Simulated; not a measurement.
# Relaxation of TaS₂

Level of theory: DFT PBE, scalar-relativistic, plane waves, PAW. Settings: 420 eV cutoff, 12×12×4 k-mesh, Gaussian smearing of 0.10 eV, no spin polarisation.

What was changed: relaxed at 8 GPa.

Spin–orbit coupling is left out, which can shift energies with elements as heavy as these.

Command:

```bash
dft run input.yaml --threads 1 --pin off --max-ram 2560MiB --backend cpu --events-out ev --progress --plain --runs-dir out
```

Input:

```yaml
crystal:
  lattice:
    - [3.2209773673, 0.0, 0.0]
    - [-1.6104886836, 2.7894482251, 0.0]
    - [0.0, 0.0, 11.6536949294]
  atoms:
    - { symbol: Ta, position: [0.0, 0.0, 0.25] }
    - { symbol: Ta, position: [0.0, 0.0, 0.75] }
    - { symbol: S, position: [0.3333333333, 0.6666666667, 0.1191784939] }
    - { symbol: S, position: [0.6666666667, 0.3333333333, 0.6191784939] }
    - { symbol: S, position: [0.6666666667, 0.3333333333, 0.8808215061] }
    - { symbol: S, position: [0.3333333333, 0.6666666667, 0.3808215061] }
basis:
  ecutwfc: 420
kpoints:
  mp_grid: { grid: [12, 12, 4] }
hamiltonian:
  xc: pbe
scf:
  occupations: { method: gaussian, width: 0.1 }
output:
  forces: true
  stress: true
  eigenvalues: true
relax:
  adjacent_minimum: "off"
  f_tol: 0.008
  max_steps: 50
  cell: { stress_tol: 0.08, p_target: 8.0 }
```

F is the free energy. Steps run on the plane waves of an earlier cell, but the last one, and at times one on the way, on a freshly chosen basis, so a repeated geometry can differ a little in energy. The relaxation lowers the enthalpy F + PV at the target pressure, so F itself can rise.

Steps:

| step | F − F(1) (eV) | largest force component (eV/Å) | V (Å³/atom) | P (GPa) |
| --- | --- | --- | --- | --- |
| 1 | 0.0000 | 1.347 | 17.451 | 16.37 |
| 2 | -0.0736 | 0.549 | 17.068 | 6.58 |
| 3 | -0.2467 | 0.071 | 17.533 | 7.03 |
| 4 | -0.2036 | 0.005 | 17.360 | 8.16 |
| 5 | -0.2070 | 0.001 | 17.371 | 7.99 |
| 6 | -0.2070 | 0.001 | 17.371 | 7.98 |

Relaxed structure:

```cif
data_structure
_symmetry_space_group_name_H-M 'P 1'
_symmetry_Int_Tables_number 1
_cell_length_a 3.2660
_cell_length_b 3.2660
_cell_length_c 11.2825
_cell_angle_alpha 90.000
_cell_angle_beta 90.000
_cell_angle_gamma 120.000
_cell_volume 104.22
loop_
_atom_site_label
_atom_site_type_symbol
_atom_site_fract_x
_atom_site_fract_y
_atom_site_fract_z
_atom_site_occupancy
Ta1 Ta 0.00000 0.00000 0.25000 1
Ta2 Ta 0.00000 0.00000 0.75000 1
S1 S 0.33333 0.66667 0.11115 1
S2 S 0.66667 0.33333 0.61115 1
S3 S 0.66667 0.33333 0.88885 1
S4 S 0.33333 0.66667 0.38885 1
```

The structure is hexagonal, space group P6_3/mmc (No. 194). The conventional cell has a = 3.266 Å, b = 3.266 Å, c = 11.282 Å, α = 90.00°, β = 90.00°, γ = 120.00°. Ta (site symmetry -6m2) has 6 S at 2.45 Å as nearest neighbours. Around S (site symmetry 3m) lie 3 Ta at 2.45 Å.

The run converged. The run took 110 s on 1 thread of Arm Neoverse N1 (shared host), peak memory 0.45 GiB.